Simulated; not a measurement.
YGa2: eigenvalues along the path

```
Y Ga
1.0
     4.23889    0.00000    0.00000
    -2.11944    3.67098    0.00000
     0.00000    0.00000    4.13923
Y Ga
1 2
Direct
  0.00000 0.00000 0.00000
  0.33333 0.66667 0.50000
  0.66667 0.33333 0.50000
```

Atom numbers follow the list: Y1, Ga2, Ga3.

The geometry is COD entry 1523309, unchecked; take it as a test cell. The listed cell was then made from it by scaling, straining or moving an atom.

Spin polarisation is left out, and whether a magnetic state lies lower isn't shown here.

Method: DFT, LDA, all-electron LAPW, scalar-relativistic.

Numerical set-up: a Γ-centred 11×11×10 k mesh, Fermi–Dirac smearing of 0.03 eV, basis error target 1 meV/atom, no spin polarisation.

Path points, in fractions of the reciprocal vectors: Γ (0.000, 0.000, 0.000), M (0.500, 0.000, 0.000), K (0.333, 0.333, 0.000), A (0.000, 0.000, 0.500), L (0.500, 0.000, 0.500), H (0.333, 0.333, 0.500). Levels in eV from the Fermi level; bands 22 to 41, counted from the lowest band of the run. The gap is zero.

```
# k(1/Å) point b22 b23 b24 b25 b26 b27 b28 b29 b30 b31 b32 b33 b34 b35 b36 b37 b38 b39 b40 b41
0.000 Γ -14.81 -14.74 -14.74 -14.69 -14.69 -14.55 -14.55 -14.44 -14.44 -14.38 -9.70 -0.84 -0.84 -0.16 -0.05 0.90 2.88 2.88 3.76 3.76
0.171 - -14.81 -14.77 -14.76 -14.69 -14.69 -14.52 -14.52 -14.44 -14.43 -14.38 -9.58 -1.72 -0.87 -0.14 -0.12 1.79 2.84 2.90 3.09 3.41
0.342 - -14.84 -14.82 -14.77 -14.70 -14.68 -14.48 -14.45 -14.45 -14.42 -14.38 -9.23 -3.08 -0.97 -0.30 -0.13 2.03 2.74 3.12 3.36 3.54
0.513 - -14.89 -14.87 -14.76 -14.71 -14.66 -14.47 -14.45 -14.41 -14.39 -14.35 -8.67 -4.41 -1.11 -0.44 -0.40 2.18 2.63 3.10 3.74 3.85
0.685 - -14.93 -14.90 -14.75 -14.72 -14.64 -14.49 -14.45 -14.40 -14.34 -14.33 -7.92 -5.64 -1.23 -0.71 -0.50 2.54 2.88 3.23 3.56 3.84
0.856 M -14.94 -14.91 -14.75 -14.73 -14.63 -14.50 -14.45 -14.40 -14.33 -14.31 -7.28 -6.43 -1.28 -0.84 -0.52 2.51 3.32 3.44 3.49 3.82
0.955 - -14.96 -14.89 -14.75 -14.73 -14.63 -14.50 -14.45 -14.40 -14.35 -14.29 -7.25 -6.41 -1.91 -0.48 -0.23 2.17 3.21 3.50 3.84 3.91
1.053 - -14.98 -14.86 -14.76 -14.73 -14.62 -14.51 -14.44 -14.40 -14.38 -14.26 -7.16 -6.34 -2.70 -0.37 0.48 1.64 2.96 3.36 4.35 4.56
1.152 - -15.00 -14.84 -14.77 -14.73 -14.61 -14.53 -14.44 -14.40 -14.39 -14.24 -7.00 -6.27 -3.39 -0.20 1.12 1.14 2.70 3.08 5.12 5.36
1.251 - -15.01 -14.81 -14.78 -14.73 -14.59 -14.55 -14.43 -14.41 -14.39 -14.23 -6.78 -6.28 -3.88 0.04 0.71 1.72 2.47 2.72 6.09 6.18
1.350 K -15.02 -14.80 -14.80 -14.73 -14.57 -14.57 -14.42 -14.42 -14.39 -14.22 -6.49 -6.49 -4.06 0.34 0.34 2.29 2.29 2.33 6.77 6.77
1.548 - -15.00 -14.82 -14.78 -14.72 -14.61 -14.53 -14.43 -14.41 -14.39 -14.24 -7.39 -5.72 -3.56 -0.16 1.08 1.47 2.12 3.31 5.32 6.04
1.745 - -14.95 -14.83 -14.78 -14.72 -14.65 -14.49 -14.43 -14.42 -14.40 -14.30 -8.34 -4.67 -2.55 -0.37 0.72 1.89 2.23 3.17 4.85 4.90
1.943 - -14.88 -14.81 -14.78 -14.71 -14.67 -14.46 -14.46 -14.44 -14.42 -14.37 -9.08 -3.38 -1.50 -0.34 0.18 2.52 2.52 2.58 3.70 3.91
2.140 - -14.81 -14.77 -14.77 -14.69 -14.68 -14.52 -14.51 -14.44 -14.43 -14.38 -9.54 -1.91 -0.92 -0.16 -0.09 2.01 2.78 2.81 3.17 3.30
2.338 Γ -14.81 -14.74 -14.74 -14.69 -14.69 -14.55 -14.55 -14.44 -14.44 -14.38 -9.70 -0.84 -0.84 -0.16 -0.05 0.90 2.88 2.88 3.76 3.76
2.490 - -14.81 -14.74 -14.74 -14.69 -14.69 -14.55 -14.55 -14.43 -14.43 -14.38 -9.62 -1.15 -0.76 -0.76 0.73 0.97 2.33 2.33 4.48 4.48
2.642 - -14.80 -14.74 -14.74 -14.69 -14.69 -14.56 -14.56 -14.43 -14.43 -14.38 -9.40 -2.27 -0.51 -0.51 1.16 1.44 1.66 1.66 3.79 3.79
2.793 - -14.80 -14.74 -14.74 -14.69 -14.69 -14.56 -14.56 -14.43 -14.43 -14.37 -9.09 -3.27 -0.12 -0.12 1.15 1.15 1.45 2.19 2.94 2.94
2.945 - -14.79 -14.74 -14.74 -14.70 -14.70 -14.56 -14.56 -14.43 -14.43 -14.37 -8.79 -4.01 0.38 0.38 0.84 0.84 1.77 2.12 2.12 2.96
3.097 A -14.79 -14.74 -14.74 -14.70 -14.70 -14.56 -14.56 -14.43 -14.43 -14.37 -8.66 -4.28 0.73 0.73 0.76 0.76 1.63 1.63 1.93 3.36
3.268 - -14.80 -14.77 -14.76 -14.70 -14.69 -14.53 -14.53 -14.44 -14.43 -14.37 -8.59 -4.14 -0.78 -0.23 1.13 1.22 1.75 1.87 3.27 3.40
3.439 - -14.84 -14.82 -14.76 -14.71 -14.68 -14.47 -14.45 -14.45 -14.42 -14.36 -8.37 -3.71 -2.37 -1.03 0.48 1.32 2.10 3.07 3.52 5.23
3.611 - -14.89 -14.87 -14.75 -14.71 -14.67 -14.48 -14.44 -14.41 -14.39 -14.34 -8.01 -3.76 -3.06 -1.62 -0.23 1.57 2.65 3.66 4.24 5.40
3.782 - -14.92 -14.90 -14.75 -14.71 -14.66 -14.49 -14.43 -14.41 -14.34 -14.32 -7.57 -4.83 -2.29 -1.98 -0.86 1.82 3.29 3.77 4.43 4.88
3.953 L -14.93 -14.91 -14.74 -14.72 -14.65 -14.50 -14.43 -14.40 -14.33 -14.31 -7.30 -5.31 -2.10 -1.64 -1.41 1.93 3.66 3.77 4.05 4.66
4.052 - -14.95 -14.89 -14.75 -14.72 -14.65 -14.50 -14.43 -14.40 -14.34 -14.29 -7.27 -5.36 -2.17 -1.60 -1.40 2.07 3.70 3.75 3.95 4.63
4.150 - -14.97 -14.86 -14.75 -14.73 -14.63 -14.51 -14.43 -14.40 -14.37 -14.26 -7.16 -5.50 -2.33 -1.49 -1.40 2.41 3.56 3.82 3.85 4.51
4.249 - -14.99 -14.84 -14.76 -14.74 -14.61 -14.53 -14.42 -14.39 -14.39 -14.24 -6.98 -5.73 -2.50 -1.37 -1.35 2.85 3.18 3.86 4.03 4.31
4.348 - -15.00 -14.81 -14.78 -14.75 -14.59 -14.55 -14.41 -14.40 -14.39 -14.23 -6.72 -6.04 -2.62 -1.33 -1.24 2.83 3.28 3.87 4.03 4.30
4.447 H -15.01 -14.80 -14.80 -14.75 -14.57 -14.57 -14.41 -14.41 -14.39 -14.22 -6.39 -6.39 -2.66 -1.25 -1.25 2.69 3.68 3.68 3.88 4.63
4.645 - -14.99 -14.82 -14.77 -14.74 -14.61 -14.53 -14.41 -14.40 -14.39 -14.24 -7.13 -5.50 -2.50 -1.79 -0.97 2.89 3.26 3.78 3.95 4.39
4.842 - -14.94 -14.83 -14.77 -14.73 -14.64 -14.49 -14.42 -14.41 -14.40 -14.30 -7.79 -4.30 -2.69 -2.06 -0.47 2.15 2.95 3.74 4.76 4.84
5.040 - -14.88 -14.81 -14.77 -14.71 -14.67 -14.46 -14.46 -14.44 -14.42 -14.36 -8.27 -3.52 -2.79 -1.35 0.25 1.57 2.25 3.37 3.56 5.81
5.237 - -14.81 -14.77 -14.77 -14.70 -14.69 -14.52 -14.51 -14.44 -14.43 -14.37 -8.57 -4.09 -1.02 -0.40 1.11 1.20 1.79 2.03 3.42 3.57
5.435 A -14.79 -14.74 -14.74 -14.70 -14.70 -14.56 -14.56 -14.43 -14.43 -14.37 -8.66 -4.28 0.73 0.73 0.76 0.76 1.63 1.63 1.93 3.36
```

Run time: the run behind this (3 atoms in its input) needed 1.8 min of wall time on one thread of Arm Neoverse V1, with a peak memory of 0.74 GiB. Command: `dft run input.yaml --threads 1 --pin off --max-ram 4096MiB --backend cpu --events-out ev --progress --plain --runs-dir out`. The host was shared, and the program was a development build.
